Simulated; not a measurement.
# SbOF: one candidate structure, part 3 of 4

Where does SbOF go from the start given, structure reported for this formula (Pnma, No. 62)?

DFT PBE, scalar-relativistic, plane waves, PAW. Earlier steps stand in the parts before.

### Step 4. Relaxing cell and atoms

input.yaml reads:

```yaml
crystal:
  lattice:
    - [8.967274851, 0.0, 0.0]
    - [0.0, 4.1794707922, 0.0]
    - [0.0, 0.0, 5.7877012341]
  atoms:
    - { symbol: Sb, position: [0.0693936781, 0.25, 0.2046966821] }
    - { symbol: Sb, position: [0.4306063219, 0.75, 0.7046966821] }
    - { symbol: Sb, position: [0.5693936781, 0.25, 0.2953033179] }
    - { symbol: Sb, position: [0.9306063219, 0.75, 0.7953033179] }
    - { symbol: O, position: [0.0494688868, 0.75, 0.0932335984] }
    - { symbol: O, position: [0.4505311132, 0.25, 0.5932335984] }
    - { symbol: O, position: [0.5494688868, 0.75, 0.4067664016] }
    - { symbol: O, position: [0.9505311132, 0.25, 0.9067664016] }
    - { symbol: F, position: [0.2701883725, 0.25, 0.0550347273] }
    - { symbol: F, position: [0.2298116275, 0.75, 0.5550347273] }
    - { symbol: F, position: [0.7701883725, 0.25, 0.4449652727] }
    - { symbol: F, position: [0.7298116275, 0.75, 0.9449652727] }
basis:
  ecutwfc: 420
kpoints:
  mp_grid: { grid: [4, 6, 4] }
hamiltonian:
  xc: pbe
scf:
  occupations: { method: gaussian, width: 0.02 }
output:
  forces: true
  stress: true
  eigenvalues: true
relax:
  adjacent_minimum: "off"
  f_tol: 0.01
  max_steps: 80
  cell: { stress_tol: 0.05 }
```

The run is started by

```bash
> dft run input.yaml --threads 1 --pin off --max-ram 2560MiB --backend cpu --events-out ev --progress --plain --runs-dir out
```

Standard output:

```text
Warning: RAYON_NUM_THREADS=1 ignored (pool sized by the plan → 1); use --threads N
Engine: dft, aarch64-unknown-linux-gnu
Pseudopotentials: kind: paw
Pseudopotential: Sb, paw, valence charge 15, recommended cutoff 420 eV (normal), Sb.paw
Pseudopotential: O, paw, valence charge 6, recommended cutoff 420 eV (normal), O.paw
Pseudopotential: F, paw, valence charge 7, recommended cutoff 420 eV (normal), F.paw
Functional definition: PBE
  parameter kappa = 0.804
  parameter beta = 0.06672455060314922
  exchange = pbe_x(kappa = kappa, mu = beta*pi^2/3)
  correlation = pbe_c(beta = beta)
Crystal: 12 atoms, lattice volume = 216.914 Å³
Basis set: ecut = 420 eV, 4235 PW (Γ), exchange–correlation on 120×60×80 points (8 copies of the dense FFT grid, shifted against one another)
Bands: 68, of which v1, the nominal top of the filled ones, is band 56 counted from 1 (55 counted from 0)
Symmetry: 8 space group operations
Space group: Pnma (ITA 62), of the structure as read, at distance tolerance 6.0e-5 Å
k-points: 36 of 96
Non-local potential: Sb, projectors of the file, l = 0: 2, l = 1: 2, l = 2: 2, l = 3: 2
Non-local potential: O, projectors of the file, l = 0: 2, l = 1: 2, l = 2: 1
Non-local potential: F, projectors of the file, l = 0: 2, l = 1: 2, l = 2: 1
PAW form: soft (Blöchl's): semilocal exchange-correlation on the pseudo side does not see the compensation charge
PAW one-centre angular grid: Sb, 590 points (default); XC on 64 Gauss nodes
PAW one-centre angular grid: O, 110 points (default); XC on 64 Gauss nodes
PAW one-centre angular grid: F, 110 points (default); XC on 64 Gauss nodes
Initial density: superposition of atomic densities (neutral atoms: chi_scale 0, normalization atom), corrected by the library's trained network
Initial wavefunctions: pseudopotential atomic-orbital guess
Functional: x = pbe(κ = 0.804, μ = 0.2195149727645171), c = pbe(β = 0.06672455060314922)
SCF iter   1: F=—  HF=-31441.499343 eV  |F-HF|=—  |Δ(HF+E_count)|=         —  Δρ=1.54e-3  dr2=2.25e-3  ethr=1.77e-3  ⟨swp⟩=6.1  Hψ=9901  notcnv=0
preconditioner: auto → Resta (q_TF=auto, 2.444 Å⁻¹)  ε∞=2.7  [insulator: Δε(μ)=3.373 eV  Ē_g=20.357 eV  σ=0.020 eV  W_gap=1.00  n_scr=56 (ndim 8)  ℏωp=26.7 eV  f_vac=0.153  D(μ)=0.00/eV (n_scr^D=0)  ε∞_Penn≈2.7]
SCF iter   2: F=—  HF=-31441.500818 eV  |F-HF|=—  |Δ(HF+E_count)|=   1.47e-3  Δρ=8.41e-4  dr2=6.19e-4  ethr=2.01e-6  ⟨swp⟩=2.2  Hψ=5125  notcnv=0  defer=192
SCF iter   3: F=—  HF=-31441.501575 eV  |F-HF|=—  |Δ(HF+E_count)|=   7.57e-4  Δρ=3.87e-4  dr2=1.36e-4  ethr=5.53e-7  ⟨swp⟩=2.0  Hψ=3894  notcnv=0  defer=192
SCF iter   4: F=—  HF=-31441.501877 eV  |F-HF|=—  |Δ(HF+E_count)|=   3.02e-4  Δρ=1.63e-4  dr2=3.41e-5  ethr=1.21e-7  ⟨swp⟩=3.0  Hψ=4270  notcnv=0  defer=192
SCF iter   5: F=—  HF=-31441.502082 eV  |F-HF|=—  |Δ(HF+E_count)|=   2.05e-4  Δρ=5.09e-5  dr2=4.02e-6  ethr=3.04e-8  ⟨swp⟩=2.0  Hψ=3406  notcnv=0  defer=192
SCF iter   6: F=—  HF=-31441.502085 eV  |F-HF|=—  |Δ(HF+E_count)|=   3.26e-6  Δρ=2.00e-5  dr2=7.27e-7  ethr=3.58e-9  ⟨swp⟩=2.0  Hψ=3262  notcnv=0  defer=192
SCF iter   7: F=—  HF=-31441.502085 eV  |F-HF|=—  |Δ(HF+E_count)|=   1.84e-7  Δρ=8.65e-6  dr2=1.07e-7  ethr=6.49e-10  ⟨swp⟩=2.0  Hψ=4270  notcnv=0  defer=192
SCF iter   8: F=-31441.502085 eV  HF=-31441.502085 eV  |F-HF|=1.71e-10  |Δ(HF+E_count)|=  7.64e-11  Δρ=2.46e-6  dr2=7.87e-9  ethr=8.93e-11  ⟨swp⟩=9.4  Hψ=9909  notcnv=0
SCF 1 converged in 8 iterations: F = -31441.502085 eV  dr2 = 7.87e-9
relax step   1: F+E_penalty+E_count = -31441.50208549 eV  Δ(F+E_penalty+E_count) = +0.000e0 eV  max|allowed force component| = 3.547e-2 eV/Å  Δτ_max = 0.0000 Å  P = +0.229 GPa  Ω = 216.914 Å³  (8 SCF iters, dr2 threshold 1.00e-7 eV, accepted)
Crystal: 12 atoms, lattice volume = 220.432 Å³
Basis set: ecut = 420 eV, 4293 PW (Γ), exchange–correlation on 120×60×80 points (8 copies of the dense FFT grid, shifted against one another)
Initial density: handed on by an earlier stage of this run
Initial wavefunctions: those handed on with the density
iter 1 solved again at ethr=8.76e-6 eV; its pass at ethr=3.10e-3 eV (dr2=9.81e-3 eV) is discarded
SCF iter   1: F=—  HF=-31441.497689 eV  |F-HF|=—  |Δ(HF+E_count)|=         —  Δρ=2.36e-3  dr2=1.00e-2  ethr=8.76e-6  ⟨swp⟩=2.9  Hψ=11706  notcnv=0
preconditioner: auto → Resta (q_TF=auto, 2.437 Å⁻¹)  ε∞=2.7  [insulator: Δε(μ)=3.368 eV  Ē_g=20.325 eV  σ=0.020 eV  W_gap=1.00  n_scr=56 (ndim 8)  ℏωp=26.5 eV  f_vac=0.166  D(μ)=0.00/eV (n_scr^D=0)  ε∞_Penn≈2.7]
SCF iter   2: F=—  HF=-31441.495472 eV  |F-HF|=—  |Δ(HF+E_count)|=   2.22e-3  Δρ=1.29e-3  dr2=1.97e-3  ethr=8.76e-6  ⟨swp⟩=2.1  Hψ=3890  notcnv=0
SCF iter   3: F=—  HF=-31441.495224 eV  |F-HF|=—  |Δ(HF+E_count)|=   2.48e-4  Δρ=5.19e-4  dr2=5.43e-4  ethr=1.75e-6  ⟨swp⟩=2.6  Hψ=4164  notcnv=0
SCF iter   4: F=—  HF=-31441.495154 eV  |F-HF|=—  |Δ(HF+E_count)|=   7.05e-5  Δρ=1.54e-4  dr2=4.67e-5  ethr=4.85e-7  ⟨swp⟩=2.5  Hψ=3463  notcnv=0
SCF iter   5: F=—  HF=-31441.495467 eV  |F-HF|=—  |Δ(HF+E_count)|=   3.13e-4  Δρ=8.05e-5  dr2=1.17e-5  ethr=4.17e-8  ⟨swp⟩=2.0  Hψ=3600  notcnv=0
SCF iter   6: F=—  HF=-31441.495466 eV  |F-HF|=—  |Δ(HF+E_count)|=   3.84e-7  Δρ=2.83e-5  dr2=1.00e-6  ethr=1.05e-8  ⟨swp⟩=2.0  Hψ=3396  notcnv=0
SCF iter   7: F=-31441.495467 eV  HF=-31441.495467 eV  |F-HF|=8.91e-8  |Δ(HF+E_count)|=   1.11e-6  Δρ=4.54e-6  dr2=4.83e-8  ethr=2.02e-10  ⟨swp⟩=6.7  Hψ=10074  notcnv=0
SCF 2 converged in 7 iterations: F = -31441.495467 eV  dr2 = 4.83e-8
relax step   2: F+E_penalty+E_count = -31441.49546742 eV  Δ(F+E_penalty+E_count) = +6.618e-3 eV  max|allowed force component| = 2.703e-2 eV/Å  Δτ_max = 0.0129 Å  P = -0.155 GPa  Ω = 220.432 Å³  energy of the carried Pulay correction = -1.039e-2 eV  (7 SCF iters, dr2 threshold 2.26e-7 eV, accepted)
Crystal: 12 atoms, lattice volume = 219.897 Å³
Basis set: ecut = 420 eV, 4291 PW (Γ), exchange–correlation on 120×60×80 points (8 copies of the dense FFT grid, shifted against one another)
iter 1 solved again at ethr=3.18e-6 eV; its pass at ethr=3.10e-3 eV (dr2=3.56e-3 eV) is discarded
SCF iter   1: F=—  HF=-31441.498441 eV  |F-HF|=—  |Δ(HF+E_count)|=         —  Δρ=2.07e-3  dr2=3.87e-3  ethr=3.18e-6  ⟨swp⟩=2.2  Hψ=10279  notcnv=0
preconditioner: auto → Resta (q_TF=auto, 2.438 Å⁻¹)  ε∞=2.7  [insulator: Δε(μ)=3.384 eV  Ē_g=20.333 eV  σ=0.020 eV  W_gap=1.00  n_scr=56 (ndim 8)  ℏωp=26.5 eV  f_vac=0.162  D(μ)=0.00/eV (n_scr^D=0)  ε∞_Penn≈2.7]
SCF iter   2: F=—  HF=-31441.497668 eV  |F-HF|=—  |Δ(HF+E_count)|=   7.73e-4  Δρ=1.01e-3  dr2=6.57e-4  ethr=3.18e-6  ⟨swp⟩=3.0  Hψ=4937  notcnv=0
SCF iter   3: F=—  HF=-31441.497656 eV  |F-HF|=—  |Δ(HF+E_count)|=   1.20e-5  Δρ=3.90e-4  dr2=1.93e-4  ethr=5.86e-7  ⟨swp⟩=2.4  Hψ=3719  notcnv=0
SCF iter   4: F=—  HF=-31441.497626 eV  |F-HF|=—  |Δ(HF+E_count)|=   3.01e-5  Δρ=1.15e-4  dr2=1.45e-5  ethr=1.73e-7  ⟨swp⟩=2.0  Hψ=3294  notcnv=0
SCF iter   5: F=—  HF=-31441.497713 eV  |F-HF|=—  |Δ(HF+E_count)|=   8.67e-5  Δρ=2.95e-5  dr2=1.79e-6  ethr=1.30e-8  ⟨swp⟩=2.2  Hψ=3392  notcnv=0
SCF iter   6: F=—  HF=-31441.497713 eV  |F-HF|=—  |Δ(HF+E_count)|=   3.27e-7  Δρ=1.46e-5  dr2=3.37e-7  ethr=1.60e-9  ⟨swp⟩=2.0  Hψ=3744  notcnv=0
SCF iter   7: F=-31441.497713 eV  HF=-31441.497713 eV  |F-HF|=4.20e-8  |Δ(HF+E_count)|=   1.34e-7  Δρ=3.73e-6  dr2=2.29e-8  ethr=1.32e-10  ⟨swp⟩=5.3  Hψ=9033  notcnv=0
SCF 3 converged in 7 iterations: F = -31441.497713 eV  dr2 = 2.29e-8
relax step   3: F+E_penalty+E_count = -31441.49771329 eV  Δ(F+E_penalty+E_count) = -2.246e-3 eV  max|allowed force component| = 2.533e-2 eV/Å  Δτ_max = 0.0129 Å  P = +0.018 GPa  Ω = 219.897 Å³  energy of the carried Pulay correction = -8.824e-3 eV  (7 SCF iters, dr2 threshold 1.48e-7 eV, accepted)
[... 11 lines left out ...]
relax step   4: F+E_penalty+E_count = -31441.49894641 eV  Δ(F+E_penalty+E_count) = -1.233e-3 eV  max|allowed force component| = 1.167e-2 eV/Å  Δτ_max = 0.0041 Å  P = +0.018 GPa  Ω = 219.515 Å³  energy of the carried Pulay correction = -7.698e-3 eV  (6 SCF iters, dr2 threshold 4.01e-8 eV, accepted)
[... 10 lines left out ...]
relax step   5: F+E_penalty+E_count = -31441.49851472 eV  Δ(F+E_penalty+E_count) = +4.317e-4 eV  max|allowed force component| = 3.111e-3 eV/Å  Δτ_max = 0.0010 Å  P = +0.005 GPa  Ω = 219.676 Å³  energy of the carried Pulay correction = -8.174e-3 eV  (6 SCF iters, dr2 threshold 1.12e-8 eV, accepted)
[... 10 lines left out ...]
relax step   6: F+E_penalty+E_count = -31441.50804404 eV  Δ(F+E_penalty+E_count) = -9.529e-3 eV  max|allowed force component| = 3.665e-3 eV/Å  Δτ_max = 0.0000 Å  P = +0.082 GPa  Ω = 219.676 Å³  stress off target by 1.52e-1 GPa  SCF on the basis re-selected at this cell (its energy is not comparable with the rows above)  (6 SCF iters)
[... 13 lines left out ...]
relax step   7: F+E_penalty+E_count = -31441.50575058 eV  Δ(F+E_penalty+E_count) = +2.293e-3 eV  max|allowed force component| = 7.400e-3 eV/Å  Δτ_max = 0.0056 Å  P = +0.030 GPa  Ω = 220.637 Å³  energy of the carried Pulay correction = -2.840e-3 eV  (7 SCF iters, dr2 threshold 5.81e-8 eV, accepted)
[... 12 lines left out ...]
relax step   8: F+E_penalty+E_count = -31441.50436933 eV  Δ(F+E_penalty+E_count) = +1.381e-3 eV  max|allowed force component| = 1.308e-2 eV/Å  Δτ_max = 0.0034 Å  P = -0.012 GPa  Ω = 221.096 Å³  energy of the carried Pulay correction = -4.229e-3 eV  (7 SCF iters, dr2 threshold 1.24e-8 eV, accepted)
[... 11 lines left out ...]
relax step   9: F+E_penalty+E_count = -31441.50456097 eV  Δ(F+E_penalty+E_count) = -1.916e-4 eV  max|allowed force component| = 2.734e-3 eV/Å  Δτ_max = 0.0062 Å  P = -0.008 GPa  Ω = 221.054 Å³  energy of the carried Pulay correction = -4.093e-3 eV  (7 SCF iters, dr2 threshold 1.07e-8 eV, accepted)
iter 1 solved again at ethr=3.81e-7 eV; its pass at ethr=3.10e-3 eV (dr2=4.27e-4 eV) is discarded
SCF iter   1: F=—  HF=-31441.508533 eV  |F-HF|=—  |Δ(HF+E_count)|=         —  Δρ=8.24e-5  dr2=1.44e-6  ethr=3.81e-7  ⟨swp⟩=3.0  Hψ=16030  notcnv=0
preconditioner: auto → Resta (q_TF=auto, 2.436 Å⁻¹)  ε∞=2.7  [insulator: Δε(μ)=3.385 eV  Ē_g=20.316 eV  σ=0.020 eV  W_gap=1.00  n_scr=56 (ndim 8)  ℏωp=26.4 eV  f_vac=0.168  D(μ)=0.00/eV (n_scr^D=0)  ε∞_Penn≈2.7]
SCF iter   2: F=—  HF=-31441.508825 eV  |F-HF|=—  |Δ(HF+E_count)|=   2.93e-4  Δρ=3.95e-5  dr2=4.14e-7  ethr=1.29e-9  ⟨swp⟩=2.0  Hψ=4464  notcnv=0
SCF iter   3: F=—  HF=-31441.508875 eV  |F-HF|=—  |Δ(HF+E_count)|=   4.97e-5  Δρ=1.57e-5  dr2=5.53e-8  ethr=3.70e-10  ⟨swp⟩=2.0  Hψ=3254  notcnv=0
SCF iter   4: F=—  HF=-31441.508883 eV  |F-HF|=—  |Δ(HF+E_count)|=   7.67e-6  Δρ=7.45e-7  dr2=5.01e-10  ethr=4.94e-11  ⟨swp⟩=2.0  Hψ=3744  notcnv=0
SCF iter   5: F=-31441.508883 eV  HF=-31441.508883 eV  |F-HF|=3.27e-11  |Δ(HF+E_count)|=  6.11e-10  Δρ=2.10e-7  dr2=6.36e-11  ethr=1.00e-12  ⟨swp⟩=5.3  Hψ=8831  notcnv=0
SCF 10 converged in 5 iterations: F = -31441.508883 eV  dr2 = 6.36e-11
relax step  10: F+E_penalty+E_count = -31441.50888264 eV  Δ(F+E_penalty+E_count) = -4.322e-3 eV  max|allowed force component| = 2.700e-3 eV/Å  Δτ_max = 0.0000 Å  P = +0.009 GPa  Ω = 221.054 Å³  stress off target by 3.62e-2 GPa  SCF on the basis re-selected at this cell (its energy is not comparable with the rows above)  (5 SCF iters)
basis re-selected at this cell: Δ(F+E_penalty+E_count) = -4.322e-3 eV, ΔP = +0.017 GPa vs the last step (what re-selecting the basis moved, of the pressure what is left beyond the Pulay correction that the steps carried, after the strain that the cell walked since its last selection, with what the two solves' SCF thresholds leave and, on support functions, any second-order correction that the steps lacked; it is no measure of the basis error at this ecutwfc). This SCF's stress stands 3.62e-2 GPa from its target on what of the cell is left free (relax.cell.stress_tol is 5.00e-2 GPa) and its largest allowed force component is 2.70e-3 eV/Å (relax.f_tol is 1.00e-2 eV/Å): within both
SCF converged after 5 iterations
Free energy (F): -31441.508883 eV
Harris-Foulkes:  -31441.508883 eV  (|F-HF|=3.27e-11)
Internal energy: -31441.508883 eV  (E = F + TS)
E sigma→0 (E₀):  -31441.508883 eV
Fermi energy:    6.417424 eV
--- Per-component energies (eV) ---
  E_band       = -1128.751327
  E_kinetic    = 2349.274455
  E_local      = -12043.925379  (includes V_loc(G=0)·N_el)
  E_nonlocal   = 1937.849575
  E_hartree    = 5089.527558
  E_xc         = -1165.456465
  E_vxc        = -1166.510728  (∫ρ·V_xc dr)
  E_paw        = -19735.876002  (= ΣΔE_a)
  E_vpaw       = -2384.511739  (= ΣTr[D̂ρ^β])
  E_aug_tail   = 0.017853  (compensation charges beyond the density's cutoff)
  E_ewald      = -7872.920476
  E_smearing   = -0.000000  (= −TS)
  E_closure    = 0.000000  (closes the sum)
  Σ components = -31441.508883   (vs F -31441.508883, Δ=0.00e0)
--- Forces (eV/Å), atoms counted from 1 ---
  atom   1  Sb     0.00087743     0.00000000    -0.00269989
  atom   2  Sb    -0.00087743     0.00000000    -0.00269989
  atom   3  Sb     0.00087743     0.00000000     0.00269989
  atom   4  Sb    -0.00087743     0.00000000     0.00269989
  atom   5  O      0.00044311     0.00000000    -0.00052243
  atom   6  O     -0.00044311     0.00000000    -0.00052243
  atom   7  O      0.00044311     0.00000000     0.00052243
  atom   8  O     -0.00044311     0.00000000     0.00052243
  atom   9  F     -0.00224470     0.00000000     0.00224560
  atom  10  F      0.00224470     0.00000000     0.00224560
  atom  11  F     -0.00224470     0.00000000    -0.00224560
  atom  12  F      0.00224470     0.00000000    -0.00224560
  max |Σ_I F_I| component: 8.67e-19 eV/Å
--- Stress (GPa, compression-positive) ---
       -0.013418       0.000000       0.000000
        0.000000       0.003362       0.000000
        0.000000       0.000000       0.036179
  P = ⅓ Tr σ = 0.0087 GPa (0.087 kbar)
--- Band table (eV; the first three rows and the last of 36) ---
  k-point 0: bands = ["-23.7333", "-23.7275", "-23.7071", "-23.6974", "-23.6054", "-23.6030", "-23.6030", "-23.6009", "-23.5973", "-23.5965", "-23.5552", "-23.5552", "-23.5225", "-23.5221", "-23.4941", "-23.4932", "-23.4720", "-23.4718", "-23.4692", "-23.4691", "-17.5875", "-17.5463", "-17.5097", "-17.4545", "-13.7837", "-13.7340", "-11.7127", "-11.7086", "-3.6325", "-3.4773", "-2.2168", "-1.3131", "-1.1953", "-1.1797", "-0.1811", "0.1643", "0.1989", "0.2237", "0.8017", "0.8537", "0.9751", "1.1145", "1.4680", "1.5620", "1.5830", "1.6580", "1.6857", "2.1741", "2.1947", "2.1998", "2.2607", "2.6342", "3.4705", "3.6134", "4.4229", "4.7249", "8.4158", "8.5490", "9.7170", "9.8221", "10.0873", "10.4714", "11.1432", "11.1472", "11.2094", "11.4549", "11.5443", "11.5476"]
  k-point 1: bands = ["-23.7330", "-23.7291", "-23.7050", "-23.6984", "-23.6046", "-23.6030", "-23.6030", "-23.6015", "-23.5972", "-23.5967", "-23.5551", "-23.5551", "-23.5217", "-23.5214", "-23.4945", "-23.4938", "-23.4726", "-23.4725", "-23.4688", "-23.4688", "-17.5764", "-17.5325", "-17.5214", "-17.4676", "-13.7750", "-13.7399", "-11.7138", "-11.7109", "-3.6981", "-3.5833", "-2.0070", "-1.2994", "-1.2827", "-1.1875", "-0.1865", "-0.0434", "0.2481", "0.5299", "0.8402", "0.8779", "0.9513", "1.0574", "1.4580", "1.5705", "1.5850", "1.6390", "1.7613", "2.2144", "2.2189", "2.2547", "2.3219", "2.6459", "3.4698", "3.5740", "4.3124", "4.4717", "8.4984", "8.6840", "9.7954", "9.8642", "10.0412", "10.0838", "10.7305", "10.9382", "11.0062", "11.3822", "11.7503", "12.0652"]
  k-point 2: bands = ["-23.7317", "-23.7317", "-23.7012", "-23.7012", "-23.6031", "-23.6031", "-23.6029", "-23.6029", "-23.5971", "-23.5971", "-23.5549", "-23.5549", "-23.5208", "-23.5208", "-23.4946", "-23.4946", "-23.4732", "-23.4732", "-23.4685", "-23.4685", "-17.5492", "-17.5492", "-17.4997", "-17.4997", "-13.7560", "-13.7560", "-11.7141", "-11.7141", "-3.7176", "-3.7176", "-1.6072", "-1.6072", "-1.2236", "-1.2236", "-0.1656", "-0.1656", "0.4494", "0.4494", "0.9290", "0.9290", "0.9513", "0.9513", "1.5087", "1.5087", "1.6035", "1.6035", "2.1580", "2.1580", "2.2384", "2.2384", "2.5183", "2.5183", "3.4776", "3.4776", "4.1977", "4.1977", "8.7761", "8.7761", "9.5074", "9.5074", "10.3041", "10.3041", "10.6548", "10.6548", "10.9038", "10.9038", "12.1847", "12.1847"]
  k-point 35: bands = ["-23.7022", "-23.7022", "-23.7022", "-23.7022", "-23.6022", "-23.6022", "-23.6022", "-23.6022", "-23.5810", "-23.5810", "-23.5810", "-23.5810", "-23.4978", "-23.4978", "-23.4978", "-23.4978", "-23.4744", "-23.4744", "-23.4744", "-23.4744", "-17.5033", "-17.5033", "-17.5033", "-17.5033", "-12.8185", "-12.8185", "-12.8185", "-12.8185", "-3.9467", "-3.9467", "-3.9467", "-3.9467", "0.1061", "0.1061", "0.1061", "0.1061", "0.6783", "0.6783", "0.6783", "0.6783", "1.4925", "1.4925", "1.4925", "1.4925", "2.1512", "2.1512", "2.1512", "2.1512", "2.8776", "2.8776", "2.8776", "2.8776", "4.0976", "4.0976", "4.0976", "4.0976", "8.9788", "8.9788", "8.9788", "8.9788", "9.4983", "9.4983", "9.4983", "9.4983", "11.8640", "11.8640", "11.8640", "11.8640"]
--- Relaxed structure (8 steps of the walk, 8 accepted, 2 SCFs on fresh bases) ---
  F+E_penalty+E_count = -31441.50888264 eV   max|allowed force component| = 2.700e-3 eV/Å   (the final SCF, on the basis selected at the relaxed cell)
  cell:  # Å, volume = 221.0535 Å³
    - [8.9613358041399, 0.0, 0.0]
    - [0.0, 4.177771137769, 0.0]
    - [0.0, 0.0, 5.90445751609531]
  atoms:
    - { symbol: Sb, position: [0.06957575920725416, 0.25, 0.20080168590031455] }
    - { symbol: Sb, position: [0.43042424079274577, 0.75, 0.7008016859003147] }
    - { symbol: Sb, position: [0.5695757592072542, 0.25, 0.2991983140996854] }
    - { symbol: Sb, position: [0.9304242407927461, 0.75, 0.7991983140996853] }
    - { symbol: O, position: [0.051079521967273056, 0.75, 0.08962300329773121] }
    - { symbol: O, position: [0.4489204780327269, 0.25, 0.5896230032977313] }
    - { symbol: O, position: [0.5510795219672731, 0.75, 0.41037699670226874] }
    - { symbol: O, position: [0.9489204780327269, 0.25, 0.9103769967022687] }
    - { symbol: F, position: [0.2708728032709981, 0.25, 0.05553272834584767] }
    - { symbol: F, position: [0.2291271967290019, 0.75, 0.5555327283458477] }
    - { symbol: F, position: [0.7708728032709983, 0.25, 0.44446727165415234] }
    - { symbol: F, position: [0.7291271967290018, 0.75, 0.9444672716541522] }
```

Run time: 7.5 min. Hardware: 1 thread of Arm Neoverse V1, shared host; peak memory 0.68 GiB.

Step by step:

| step | energy from step 1 (eV/cell) | largest force component (eV/Å) | pressure (GPa) | volume (Å³) |
| --- | --- | --- | --- | --- |
| 1 | 0.0000 | 0.0355 | 0.23 | 216.91 |
| 2 | 0.0066 | 0.0270 | -0.15 | 220.43 |
| 3 | 0.0044 | 0.0253 | 0.02 | 219.90 |
| 4 | 0.0031 | 0.0117 | 0.02 | 219.51 |
| 5 | 0.0036 | 0.0031 | 0.01 | 219.68 |
| 6 | -0.0060 | 0.0037 | 0.08 | 219.68 |
| 7 | -0.0037 | 0.0074 | 0.03 | 220.64 |
| 8 | -0.0023 | 0.0131 | -0.01 | 221.10 |
| 9 | -0.0025 | 0.0027 | -0.01 | 221.05 |
| 10 | -0.0068 | 0.0027 | 0.01 | 221.05 |

Step 1 is the start. Steps 6, 10 each repeat the geometry before them on a plane-wave basis chosen anew, so the energy can jump there without any move. The walk judges its steps with a correction for the finite basis (Pulay term) that this column leaves out, so accepted steps can climb here and lower ones be refused.

|  | before | after | change |
| --- | --- | --- | --- |
| a (Å) | 8.967 | 8.961 | -0.1 % |
| b (Å) | 4.179 | 4.178 | 0.0 % |
| c (Å) | 5.788 | 5.904 | +2.0 % |
| volume (Å³/atom) | 18.08 | 18.42 | +1.9 % |
| shortest distance (Å) | 1.998 | 1.997 | 0.0 % |
| space group (0.01 Å) | Pnma | Pnma | same |

The run keeps the 8 symmetry operations of the start, so it could not have lowered the symmetry.

[end of part 3 of 4]
